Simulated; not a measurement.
CsH (started from an entry of an open crystallographic database) with hydrogen sites as listed, relaxed with r2SCAN in a plane-wave code. Space group Fm-3m (No. 225), cubic; a = 6.378 Å in the conventional setting, 32.44 Å³ an atom. Cs is surrounded by 6 H at 3.19 Å; H is surrounded by 6 Cs at 3.19 Å.

The axes x, y and z are those of this cell:
```
Cs H
1.0
     0.00000    3.18920    3.18920
     3.18920    0.00000    3.18920
     3.18920    3.18920    0.00000
Cs H
1 1
Direct
  0.00000 0.00000 0.00000
  0.50000 0.50000 0.50000
```

Unstrained: The PBE gap is direct at L: 2.332 eV. The r2SCAN gap is direct at L: 2.682 eV. The HSE06 gap is direct at L: 3.261 eV. Meshes: PBE 8×8×8, r2SCAN 8×8×8, HSE06 6×6×6. Strains are changes of length per length. After each strain the atoms were relaxed again with r2SCAN within the symmetry that the strain leaves, so tilts or polar shifts that break it weren't tested; points keep the names that they have in the unstrained zone. (Simulation; spin polarisation is off.)

(1) Apply isotropic +2.56 % on every length. How far does the gap move, against the unstrained cell?

(2) Estimate what uniaxial -1.72 % along z, other directions held does to the gap.

Answers

(1) PBE: the gap goes from 2.332 to 2.402 eV (+0.070 eV). r2SCAN: the gap goes from 2.682 to 2.754 eV (+0.072 eV). HSE06: the gap goes from 3.261 to 3.320 eV (+0.059 eV). The r2SCAN energy rises by 5.3 meV an atom.

(2) PBE: the gap goes from 2.332 to 2.311 eV (-0.021 eV). r2SCAN: the gap goes from 2.682 to 2.661 eV (-0.021 eV). HSE06: the gap goes from 3.261 to 3.242 eV (-0.019 eV). The r2SCAN energy rises by 0.8 meV an atom.

The runs are scalar-relativistic, without spin-orbit coupling.

The meshes of the hybrids are coarse, so their gaps aren't converged to the digits shown.

Cost: 12 timed runs behind this (inputs of 2 atoms) took 1 s to 1.7 min of wall time each (median 4.4 s), on 2 to 4 threads of Arm Neoverse N1 (where recorded). Among them: PBE single point (2 runs), 1 to 1.4 s each on 4 threads; PBE band structure, 2.5 s on 2 threads; PBE relaxation, 3.2 s on 2 threads; r2SCAN single point (3 runs), 2.6 to 5 s each on 2 to 4 threads; r2SCAN relaxation, 9.5 s on 2 threads; HSE06 single point (3 runs), 52 s to 1.7 min each on 2 to 4 threads. Each time covers all that its run computed. Some hosts were shared, and the program was a development build.
